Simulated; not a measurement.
BaLiF3:

```
CELL_PARAMETERS angstrom
3.98858 0.00000 0.00000
0.00000 3.98858 0.00000
0.00000 0.00000 3.98858
ATOMIC_POSITIONS crystal
Ba 0.00000 0.00000 0.00000
F 0.50000 0.00000 0.50000
F 0.50000 0.50000 0.00000
F 0.00000 0.50000 0.50000
Li 0.50000 0.50000 0.50000
```

The cell comes from a database or a generator and needn't be the stable form of this composition.

```yaml
Program: an electronic-structure code
Task: relaxation of cell and atoms
Functional: PBEsol
Dispersion: D4
Potentials_or_basis: built-in PAW
Cutoff: "420 eV (not typed: the program's choice for these potentials)"
k_mesh: 7 × 7 × 7
Occupations: fermi-dirac, width 0.05 eV
Spin: no spin polarisation
```

At the start: volume 12.69 Å³/atom.

Q: How do energy, volume and symmetry change on relaxing?

A: It ends after 5 steps and the volume is 12.27 Å³/atom (-3.3 %); space group Pm-3m (No. 221, to 0.05 Å).

Step by step:
| step | energy change (eV) | largest force (eV/Å) | volume (Å³) |
| --- | --- | --- | --- |
| 1 | 0.0000 | 0.0000 | 63.45 |
| 2 | -0.0231 | 0.0000 | 61.54 |
| 3 | -0.0169 | 0.0000 | 61.54 |
| 4 | -0.0178 | 0.0000 | 61.35 |
| 5 | -0.0169 | 0.0000 | 61.35 |

Final structure:
```yaml
crystal:
  lattice:
    - [3.94403, 0.00000, 0.00000]
    - [0.00000, 3.94403, 0.00000]
    - [0.00000, 0.00000, 3.94403]
  atoms:
    - { symbol: Ba, position: [0.00000, 0.00000, 0.00000] }
    - { symbol: F, position: [0.50000, 0.00000, 0.50000] }
    - { symbol: F, position: [0.50000, 0.50000, 0.00000] }
    - { symbol: F, position: [0.00000, 0.50000, 0.50000] }
    - { symbol: Li, position: [0.50000, 0.50000, 0.50000] }
```

Caveat: the plane-wave basis is chosen anew once the cell has moved, so the energies of steps on either side of that aren't comparable; the pressure holds a Pulay correction of +0.6 GPa for the finite cutoff; the PAW data sets come from PBE, with cores solved anew for the run's functional, which leaves a small shift of forces and pressure.

Timing: the PBEsol+D4 cell relaxation behind this (5 atoms in its input) needed 5.2 s of wall time on 2 threads of Intel Xeon Platinum 8488C (Sapphire Rapids), with a peak memory of 0.42 GiB. Command: `dft run input.yaml --threads 2 --pin off --max-ram 5632MiB --backend cpu --events-out ev --progress --plain --runs-dir out`. The host was shared, and the program was a development build.
